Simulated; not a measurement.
# Sn2Pt under changes of volume

One of the cells (22.102 Å³/atom); the others are scaled copies at fixed shape and fractional positions:

```xyz
3
Lattice="0.0000 3.2125 3.2125 3.2125 0.0000 3.2125 3.2125 3.2125 0.0000" Properties=species:S:1:pos:R:3 pbc="T T T"
Pt    0.0000    0.0000    0.0000
Sn    4.8187    4.8187    4.8187
Sn    1.6062    1.6062    1.6062
```

| Item | Value |
| --- | --- |
| Program | unnamed code |
| Functional | PBEsol |
| Potentials or basis | built-in PAW |
| Cutoff | 420 eV (not typed: the program's choice for these potentials) |
| k mesh | 7 × 7 × 7 |
| Occupations | fermi-dirac, width 0.05 eV |
| Spin | no spin polarisation |

```tsv
volume (Å³/atom)	energy over the lowest point (meV/atom)	pressure (GPa)
20.776	48.89	10.2
21.218	25.06	7.0
21.660	9.54	4.2
22.102	1.47	1.7
22.544	0.00	-0.5
22.986	?	?
23.428	14.07	-4.3
```

Q: What does the run at 22.986 Å³/atom give?

A: Energy over the lowest point 4.44 meV/atom; pressure -2.5 GPa.

Worked out: A Birch-Murnaghan fit of order 3 (a polynomial in V^(-2/3)) to the other rows has its minimum at 22.43 Å³/atom with B0 = V·E''(V) = 112 GPa and B' = 4.9. It gives 4.41 meV/atom at 22.986 Å³/atom, against the run's 4.44, and -dE/dV = -2.6 GPa, against -2.5.

Energies are extrapolated to zero smearing.

Caveats: the PAW data sets come from PBE, with cores solved anew for the run's functional, which leaves a small shift of forces and pressure.

Run times: 7 timed runs behind this (PBEsol single point; inputs of 3 atoms) needed 1.1 to 1.4 s of wall time each (median 1.1 s), on 2 threads of Arm Neoverse V2. Launch command: `dft run input.yaml --threads 2 --pin off --max-ram 5632MiB --backend cpu --events-out ev --progress --plain --runs-dir out`. The hosts were shared with other jobs. The program was a development build.
